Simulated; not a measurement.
## How TiAu stores the work of compression

These are results of an electronic-structure code, DFT r2SCAN, scalar-relativistic, plane waves, PAW, not measurements. (500 eV cutoff, 14×14×14 k-mesh, Gaussian smearing of 0.10 eV, no spin polarisation)

Starting point, cell and atoms relaxed:

```
Ti Au
1.0
     3.24189    0.00000    0.00000
     0.00000    3.24189    0.00000
     0.00000    0.00000    3.24189
Ti Au
1 1
Direct
  0.50000 0.50000 0.50000
  0.00000 0.00000 0.00000
```

Cell and atoms were relaxed at each target pressure within the start's symmetry (Pm-3m), at zero temperature; other phases can be more stable under pressure. H = E + PV with P the target; E is the free energy at the smearing used, whose derivative the pressure is, per atom and counted from zero pressure.

Spin–orbit coupling is left out, which can shift energies with elements as heavy as these.

```csv
P (GPa),V (Å³/atom),E − E0 (meV),H − H0 (meV)
0,17.036,0.0,0.0
3,16.728,2.8,316.0
8,16.267,18.4,830.6
15,15.726,56.8,1529.2
30,14.817,182.4,2956.8
60,13.555,528.3,5604.5
```

Q: Thermodynamics gives dH/dP = V along a relaxed path. Integrate V over P by the trapezoid rule and compare with the computed enthalpies.

A: With 1 eV/Å³ = 160.22 GPa, each step adds the mean volume times ΔP / 160.22:
| P (GPa) | ∫V dP (meV) | H − H0 (meV) | difference (meV) |
| --- | --- | --- | --- |
| 3 | 316.1 | 316.0 | 0.1 |
| 8 | 831.0 | 830.6 | 0.3 |
| 15 | 1529.9 | 1529.2 | 0.7 |
| 30 | 2959.6 | 2956.8 | 2.9 |
| 60 | 5615.9 | 5604.5 | 11.4 |

V(P) curves upward, so the trapezoid rule runs high; integrating a smooth curve through the same points (P as a polynomial of degree 4 in ln V) puts that excess at about 10.9 meV at 60 GPa, against the 11.4 meV found.

Q: At 60 GPa, how much of the enthalpy change is stored energy and how much is the PV term?

A: E rises by 528 meV/atom and PV is 60 × 13.555 / 160.22 = 5076 meV/atom, so PV makes 91 % of ΔH. So between rival structures at high pressure a small difference in volume can outweigh the difference in energy: 1 % of this volume is worth 50.8 meV/atom at this pressure.

Q: What bulk modulus do the lowest pressures give?

A: From the pressures that the runs reached, -3.03 GPa (17.387 Å³) and 2.96 GPa (16.728 Å³), B = −ΔP/Δln V = 5.99 / 0.0386 = 155 GPa, a mean over that range.

Time and hardware: 7 of the runs behind this (inputs of 2 atoms) needed 35 to 49 s of wall time each (median 36 s), on one thread of Arm Neoverse V1. Among them: r2SCAN cell relaxation, 49 s. Launch command: `dft run input.yaml --threads 1 --pin off --max-ram 2560MiB --backend cpu --events-out ev --progress --plain --runs-dir out`. The hosts were shared, so the times are rough. The program was a development build.
